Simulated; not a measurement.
# Mo2N (I4_1/amd): notebook, part 2 of 2

The steps go on from the part before.

**3. Projected density of states, r2SCAN+U**

input.yaml reads:

```yaml
crystal:
  lattice:
    - [-2.1, 2.1, 4.0]
    - [2.1, -2.1, 4.0]
    - [2.1, 2.1, -4.0]
  atoms:
    - { symbol: Mo, position: [0.742, 0.742, 0.0] }
    - { symbol: Mo, position: [0.492, 0.992, 0.5] }
    - { symbol: Mo, position: [0.008, 0.508, 0.5] }
    - { symbol: Mo, position: [0.258, 0.258, 0.0] }
    - { symbol: "N", position: [0.75, 0.25, 0.5] }
    - { symbol: "N", position: [0.0, 0.0, 0.0] }
hamiltonian:
  xc: r2scan
  pseudopotentials: { kind: paw }
  hubbard: { sites: [{ species: Mo, l: d, u_eff: 3.0 }] }
kpoints:
  mp_grid: { grid: [9, 9, 9] }
scf:
  occupations: { method: fermi_dirac, width: 0.05 }
  n_extra_bands: 15
output:
  forces: true
  stress: true
  eigenvalues: true
  dos: { projected: true, de: 0.05, nscf_kmesh: { grid: [14, 14, 14] } }
  write_density: true
  write_potential: true
  elf: true
  volumetric_format: npy
```

Potentials or basis: built-in PAW.

Launch:

```bash
dft run input.yaml --threads 2 --pin off --max-ram 5632MiB --backend cpu --events-out ev --progress --plain --runs-dir out
```

What it wrote:

```text
Warning: RAYON_NUM_THREADS=2 ignored (pool sized by the plan → 2); use --threads N
Mo: projections on atomic orbitals take those of the free atom [Ar 3d10] 4s2 4p6 4d5 5s1, of charge +0.00 (hamiltonian.pseudopotentials.projection_atoms); the dataset's partial waves leave at most 6.0e-6 of an orbital's norm unspanned inside its sphere
N: projections on atomic orbitals take those of the free atom [He] 2s2 2p3, of charge +0.00 (hamiltonian.pseudopotentials.projection_atoms); the dataset's partial waves leave at most 9.3e-9 of an orbital's norm unspanned inside its sphere
scf.n_extra_bands = 15 over 33 filled bands (N_el = 66.0): the run solves 48 bands
Engine: dft, aarch64-unknown-linux-gnu
Pseudopotentials: kind: paw
Pseudopotential: Mo, paw, valence charge 14, recommended cutoff 500 eV (meta_gga), Mo.paw
Pseudopotential: N, paw, valence charge 5, recommended cutoff 500 eV (meta_gga), N.paw
Functional definition: r2SCAN
  parameter k0 = 0.174
  parameter k1 = 0.065
  parameter a1 = 4.9479
  exchange = r2scan_x(k0 = k0, k1 = k1, a1 = a1)
  correlation = r2scan_c
Crystal: 6 atoms, lattice volume = 70.560 Å³
Basis set: ecut = 500 eV, 1783 PW (Γ), exchange–correlation on 160×160×160 points (64 copies of the dense FFT grid, shifted against one another)
Bands: 48, of which v1, the nominal top of the filled ones, is band 33 counted from 1 (32 counted from 0)
Symmetry: 16 space group operations
Space group: I41/amd (ITA 141), of the structure as read, at distance tolerance 4.1e-5 Å
k-points: 75 of 729
Non-local potential: Mo, projectors of the file, l = 0: 3, l = 1: 2, l = 2: 2, l = 3: 1
Non-local potential: N, projectors of the file, l = 0: 2, l = 1: 2, l = 2: 1
PAW form: soft (Blöchl's): semilocal exchange-correlation on the pseudo side does not see the compensation charge
PAW frozen core: Mo, regenerated for the run's functional (the file was generated under x = pbe(κ = 0.804, μ = 0.2195149727645171), c = pbe(β = 0.06672455060314922))
[... 27 lines left out ...]
  E_kinetic    = 2035.837310
  E_local      = -3351.667148  (includes V_loc(G=0)·N_el)
  E_nonlocal   = 659.921584
  E_hartree    = 1104.323212
  E_xc         = -836.775086
  E_vxc        = -1198.470209  (∫ρ·V_xc dr)
  E_hubbard    = 14.497399  (on-site DFT+U / exact-exchange correction)
  E_vhub       = -1.551336  (the Hubbard potential's part of the band-sum identity)
  E_paw        = -13126.963954  (= ΣΔE_a)
  E_vpaw       = -617.452693  (= ΣTr[D̂ρ^β])
  E_aug_tail   = 0.000060  (compensation charges beyond the density's cutoff)
  E_vtau       = 77.346929  (kinetic-family band-sum trace: ∫τ·v_τ [+ j·A + Jᵃ·Aᵃ] dr)
  E_ewald      = -7125.465775
  E_core_change = -0.943944  (= ΣΔE_core)
  E_smearing   = -0.030613  (= −TS)
  E_closure    = 0.000000  (closes the sum)
  Σ components = -20627.266954   (vs F -20627.266954, Δ=0.00e0)
--- Forces (eV/Å), atoms counted from 1 ---
  atom   1  Mo     0.00000000     0.00000000    -0.78786271
  atom   2  Mo    -0.00000000     0.00000000    -0.78786271
  atom   3  Mo    -0.00000000     0.00000000     0.78786271
  atom   4  Mo    -0.00000000     0.00000000     0.78786271
  atom   5  N      0.00000000     0.00000000     0.00000000
  atom   6  N      0.00000000    -0.00000000     0.00000000
  max |Σ_I F_I| component: 4.44e-16 eV/Å
--- Stress (GPa, compression-positive) ---
        8.553986       0.000000       0.000000
        0.000000       8.553986      -0.000000
       -0.000000       0.000000       7.981140
  P = ⅓ Tr σ = 8.3630 GPa (83.630 kbar)
--- Band table (eV; the first three rows and the last of 75) ---
  k-point 0: bands = ["-42.2947", "-42.0677", "-42.0626", "-42.0273", "-16.1464", "-15.9038", "-15.9038", "-15.8805", "-15.8805", "-15.5858", "-15.5734", "-15.3575", "-15.3575", "-15.1196", "-14.9057", "-14.9057", "2.7005", "3.3158", "14.3236", "15.1985", "15.1985", "15.4592", "15.6108", "15.6452", "15.6452", "15.8880", "16.6216", "18.9636", "18.9636", "19.7633", "20.4554", "20.4554", "20.6480", "20.6480", "21.3630", "22.2143", "23.5701", "23.9787", "24.0626", "24.1562", "24.2295", "24.2295", "25.2988", "26.0531", "26.2995", "28.7316", "31.1530", "31.1530"]
  k-point 1: bands = ["-42.2813", "-42.0742", "-42.0691", "-42.0303", "-16.1142", "-15.9894", "-15.9809", "-15.8570", "-15.8265", "-15.5793", "-15.5200", "-15.3305", "-15.3257", "-15.1451", "-14.9663", "-14.9064", "2.8775", "3.4599", "14.1335", "14.5154", "14.7796", "15.2714", "15.3812", "15.6062", "15.8915", "16.3646", "16.8899", "18.8176", "19.1034", "19.5137", "19.8322", "20.3790", "20.6865", "20.7703", "22.2368", "22.5756", "22.7264", "23.6316", "23.9185", "24.0513", "24.2929", "25.2979", "25.3204", "26.2306", "26.5780", "29.2149", "30.4141", "31.0530"]
  k-point 2: bands = ["-42.2444", "-42.0903", "-42.0857", "-42.0406", "-16.1521", "-16.1519", "-16.0197", "-15.7417", "-15.6940", "-15.6570", "-15.4760", "-15.2502", "-15.2467", "-15.2055", "-15.0811", "-14.9084", "3.3505", "3.8381", "13.5317", "13.5704", "14.0813", "14.5601", "14.6562", "15.2494", "16.5990", "16.9980", "17.8233", "18.4855", "19.1371", "19.4112", "19.5125", "19.9856", "20.9950", "21.3892", "21.6212", "22.8461", "22.9910", "23.0108", "23.6035", "24.1164", "24.8222", "26.1524", "26.2708", "26.3928", "27.3429", "28.9462", "30.3289", "30.6423"]
  k-point 74: bands = ["-42.1627", "-42.1621", "-42.0677", "-42.0602", "-16.1558", "-16.1538", "-15.7683", "-15.7075", "-15.6610", "-15.5984", "-15.5572", "-15.5222", "-15.2282", "-15.1927", "-14.9895", "-14.9852", "3.1458", "3.1570", "14.3072", "14.4897", "15.2320", "15.3190", "15.9624", "15.9944", "16.2064", "16.4055", "16.5733", "16.5870", "17.7087", "17.9679", "21.3157", "21.3220", "21.3459", "21.3955", "22.5142", "22.6124", "23.6282", "23.8808", "23.9153", "24.0932", "24.1662", "24.4694", "25.4642", "25.6316", "26.8945", "26.9757", "28.3539", "28.8626"]
Occupation matrices written to <dir>
```

rho_z.tsv:

```text
# z_ang	rho[e/angstrom^3]
# format = dft-planar-average/11
# lattice	-2.100000000	2.100000000	4.000000000
# lattice	2.100000000	-2.100000000	4.000000000
# lattice	2.100000000	2.100000000	-4.000000000
# sites	6
# site	42	0.000000000	0.000000000	5.936000000
# site	42	2.100000000	0.000000000	3.936000000
# site	42	2.100000000	0.000000000	0.064000000
# site	42	0.000000000	0.000000000	2.064000000
# site	7	-0.000000000	2.100000000	2.000000000
# site	7	0.000000000	0.000000000	0.000000000
0.000000	1.210453e0
0.124549	1.200586e0
0.249098	1.170303e0
0.373648	1.118570e0
0.498197	1.046157e0
0.622746	9.573049e-1
[... 32 lines left out ...]
4.732869	1.170303e0
4.857418	1.200586e0
```

Run time: 56 s. Hardware: 2 threads of Arm Neoverse V1, shared host; peak memory 1.4 GiB.

What came out:

```
Free energy                          : -20627.2670 eV
Pressure                             : 8.4 GPa
Largest force                        : 0.788 eV/Å
Band gap on the k mesh               : none (metal or under the smearing width)
Density of states at the Fermi level : 4.05 states/eV per cell
```

Forces on the atoms (eV/Å):
```
Mo   0.000  0.000 -0.788
Mo   0.000  0.000 -0.788
Mo   0.000  0.000  0.788
Mo   0.000  0.000  0.788
N    0.000  0.000  0.000
N    0.000  0.000  0.000
```

Stress tensor (GPa, compression positive):
```
8.55 0.00 0.00
0.00 8.55 0.00
0.00 0.00 7.98
```

Levels at points of the mesh, in eV from the Fermi level:
```csv
k point,band 29,band 30,band 31,band 32,band 33,band 34,band 35,band 36,band 37,band 38
"(0.00, 0.00, 0.00)",-2.42,-1.62,-0.93,-0.93,-0.74,-0.74,-0.02,0.83,2.18,2.59
```

States per cell in windows of 1 eV (zero at the Fermi level; states under -8 eV left out):
| from (eV) | total | Mo 4d | N 2p | Mo 5s | N 2s | Mo 4p | Mo 4s |
| --- | --- | --- | --- | --- | --- | --- | --- |
| -8.0 | 4.16 | 1.47 | 2.36 | 0.19 | 0.03 | 0.08 | 0.03 |
| -7.0 | 3.98 | 1.43 | 2.32 | 0.08 | 0.03 | 0.09 | 0.01 |
| -6.0 | 1.14 | 0.54 | 0.52 | 0.03 | 0.00 | 0.03 | 0.00 |
| -5.0 | 2.52 | 1.92 | 0.24 | 0.29 | 0.01 | 0.03 | 0.01 |
| -4.0 | 4.46 | 3.74 | 0.27 | 0.33 | 0.02 | 0.05 | 0.01 |
| -3.0 | 4.24 | 3.55 | 0.31 | 0.26 | 0.01 | 0.04 | 0.00 |
| -2.0 | 3.79 | 3.23 | 0.23 | 0.20 | 0.02 | 0.02 | 0.00 |
| -1.0 | 2.56 | 2.29 | 0.17 | 0.05 | 0.01 | 0.01 | 0.00 |
| 0.0 | 3.71 | 3.29 | 0.28 | 0.05 | 0.03 | 0.01 | 0.00 |
| 1.0 | 5.82 | 5.18 | 0.40 | 0.10 | 0.04 | 0.01 | 0.00 |
| 2.0 | 5.52 | 4.88 | 0.41 | 0.10 | 0.06 | 0.00 | 0.00 |
| 3.0 | 2.52 | 1.81 | 0.43 | 0.13 | 0.08 | 0.00 | 0.00 |
| 4.0 | 2.71 | 1.73 | 0.51 | 0.14 | 0.20 | 0.01 | 0.01 |
| 5.0 | 2.43 | 1.15 | 0.42 | 0.36 | 0.34 | 0.01 | 0.01 |
| 6.0 | 2.02 | 0.68 | 0.38 | 0.51 | 0.16 | 0.01 | 0.01 |
| 7.0 | 2.36 | 0.52 | 0.36 | 0.85 | 0.05 | 0.00 | 0.03 |

Eigenvalues of the final occupation matrices:
```csv
site,spin,trace,eigenvalues
site 1,1,2.55,0.36 0.49 0.52 0.53 0.64
site 2,1,2.55,0.36 0.49 0.52 0.53 0.64
site 3,1,2.55,0.36 0.49 0.52 0.53 0.64
site 4,1,2.55,0.36 0.49 0.52 0.53 0.64
```

Caveat: U without spin polarisation on a metal has little footing; the PAW data sets come from PBE, with cores solved anew for the run's functional, which leaves a small shift of forces and pressure.

**4. Projected density of states, r2SCAN+U**

Edit input.yaml of step 3 so:

```diff
@@ -15,3 +15,3 @@
   pseudopotentials: { kind: paw }
-  hubbard: { sites: [{ species: Mo, l: d, u_eff: 3.0 }] }
+  hubbard: { sites: [{ species: Mo, l: d, u_eff: 4.0 }] }
 kpoints:
@@ -26,5 +26 @@
   dos: { projected: true, de: 0.05, nscf_kmesh: { grid: [14, 14, 14] } }
-  write_density: true
-  write_potential: true
-  elf: true
-  volumetric_format: npy
```

Launch:

```bash
dft run input.yaml --threads 2 --pin off --max-ram 5632MiB --backend cpu --events-out ev --progress --plain --runs-dir out
```

Wall time 57 s (2 threads of Arm Neoverse V1, shared host); peak memory 1.3 GiB.

It converged, with:

```yaml
Free_energy: -20622.4513 eV
Pressure: 8.9 GPa
Largest_force: 0.917 eV/Å
Band_gap_on_the_k_mesh: none (metal or under the smearing width)
Density_of_states_at_the_Fermi_level: 4.06 states/eV per cell
```

Forces on the atoms (eV/Å):
```
Mo   0.000  0.000 -0.917
Mo   0.000  0.000 -0.917
Mo   0.000  0.000  0.917
Mo   0.000  0.000  0.917
N    0.000  0.000  0.000
N    0.000  0.000  0.000
```

Levels at points of the mesh, in eV from the Fermi level:
```csv
k point,band 30,band 31,band 32,band 33,band 34,band 35,band 36,band 37
"(0.00, 0.00, 0.00)",-1.63,-0.93,-0.93,-0.72,-0.72,0.06,1.01,2.29
```

States per cell in windows of 1 eV (zero at the Fermi level; states under -8 eV left out):
```
from (eV)  total  Mo 4d  N 2p  Mo 5s  N 2s  Mo 4p  Mo 4s
     -8.0   4.02   1.41  2.27   0.18  0.03   0.08   0.03
     -7.0   4.19   1.52  2.43   0.08  0.03   0.09   0.01
     -6.0   1.12   0.55  0.50   0.03  0.00   0.03   0.00
     -5.0   2.61   2.01  0.25   0.29  0.01   0.03   0.01
     -4.0   4.67   3.93  0.29   0.33  0.02   0.05   0.01
     -3.0   4.09   3.40  0.32   0.26  0.01   0.04   0.00
     -2.0   3.67   3.12  0.22   0.20  0.02   0.02   0.00
     -1.0   2.62   2.33  0.18   0.05  0.01   0.01   0.00
      0.0   3.55   3.14  0.28   0.05  0.03   0.01   0.00
      1.0   5.90   5.27  0.40   0.10  0.04   0.01   0.00
      2.0   5.53   4.90  0.40   0.10  0.06   0.00   0.00
      3.0   2.27   1.61  0.39   0.13  0.06   0.00   0.00
      4.0   2.76   1.78  0.51   0.14  0.19   0.01   0.01
      5.0   2.49   1.18  0.41   0.37  0.35   0.01   0.01
      6.0   1.97   0.69  0.38   0.47  0.16   0.01   0.01
      7.0   2.49   0.57  0.39   0.88  0.05   0.01   0.03
```

Eigenvalues of the final occupation matrices:
| site | spin | trace | eigenvalues |
| --- | --- | --- | --- |
| site 1 | 1 | 2.54 | 0.35 0.48 0.52 0.54 0.66 |
| site 2 | 1 | 2.54 | 0.35 0.48 0.52 0.54 0.66 |
| site 3 | 1 | 2.54 | 0.35 0.48 0.52 0.54 0.66 |
| site 4 | 1 | 2.54 | 0.35 0.48 0.52 0.54 0.66 |

Caveat: U without spin polarisation on a metal has little footing; the PAW data sets come from PBE, with cores solved anew for the run's functional, which leaves a small shift of forces and pressure.

**5. Summary**

```tsv
U	gap on the mesh (eV)	pressure (GPa)	largest force (eV/Å)
Mo d U = 2 eV	none	8.0	0.68
Mo d U = 3 eV	none	8.4	0.79
Mo d U = 4 eV	none	8.9	0.92
```

Alike in all rows: task projected density of states; level r2SCAN+U; potentials or basis built-in PAW; no spin polarisation; cell as given; k mesh 9 × 9 × 9; cutoff (eV) 500; smearing fermi-dirac 0.05 eV.

Every run on the cell as given and a fine mesh finds a metal.

Caveats: U without spin polarisation on a metal has little footing; the PAW data sets come from PBE, with cores solved anew for the run's functional, which leaves a small shift of forces and pressure.

Absolute energies hang on the potentials; compare differences alone.
